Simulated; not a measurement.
The system is Si.

```
Si
1.0
     0.00000    2.72185    2.72185
     2.72185    0.00000    2.72185
     2.72185    2.72185    0.00000
Si
2
Direct
  0.50000 0.50000 0.50000
  0.75000 0.75000 0.75000
```

| Property | Result |
| --- | --- |
| Program | unnamed code |
| Task | relaxation of cell and atoms |
| Functional | revPBE |
| Potentials or basis | built-in PAW |
| Cutoff | 420 eV (not typed: the program's choice for these potentials) |
| k mesh | 8 × 8 × 8 |
| Occupations | fermi-dirac, width 0.05 eV |
| Spin | no spin polarisation |

At the start: volume 20.16 Å³/atom.

Question: How do energy, volume and symmetry change on relaxing?

Answer: It ends after 4 steps and the volume is 20.72 Å³/atom (+2.8 %); space group Fd-3m (No. 227, to 0.05 Å).

Step by step:
```tsv
step	energy change (eV)	largest force (eV/Å)	volume (Å³)
1	0.0000	0.0000	40.33
2	-0.0080	0.0000	41.17
3	-0.0085	0.0000	41.44
4	-0.0086	0.0000	41.44
```

Final structure:
```cif
data_structure
_symmetry_space_group_name_H-M 'P 1'
_symmetry_Int_Tables_number 1
_cell_length_a 3.8843
_cell_length_b 3.8843
_cell_length_c 3.8843
_cell_angle_alpha 60.000
_cell_angle_beta 60.000
_cell_angle_gamma 60.000
_cell_volume 41.44
loop_
_atom_site_label
_atom_site_type_symbol
_atom_site_fract_x
_atom_site_fract_y
_atom_site_fract_z
_atom_site_occupancy
Si1 Si 0.50000 0.50000 0.50000 1
Si2 Si 0.75000 0.75000 0.75000 1
```

Caveat: the plane-wave basis is chosen anew once the cell has moved, so the energies of steps on either side of that aren't comparable; the PAW data sets come from PBE, with cores solved anew for the run's functional, which leaves a small shift of forces and pressure.

The revPBE cell relaxation behind this (2 atoms in its input) needed 2.3 s on 2 threads of Intel Xeon at 2.7 GHz, with a peak memory of 0.31 GiB. Command: `dft run input.yaml --threads 2 --pin off --max-ram 5632MiB --backend cpu --events-out ev --progress --plain --runs-dir out`. The host was shared, and the program was a development build.
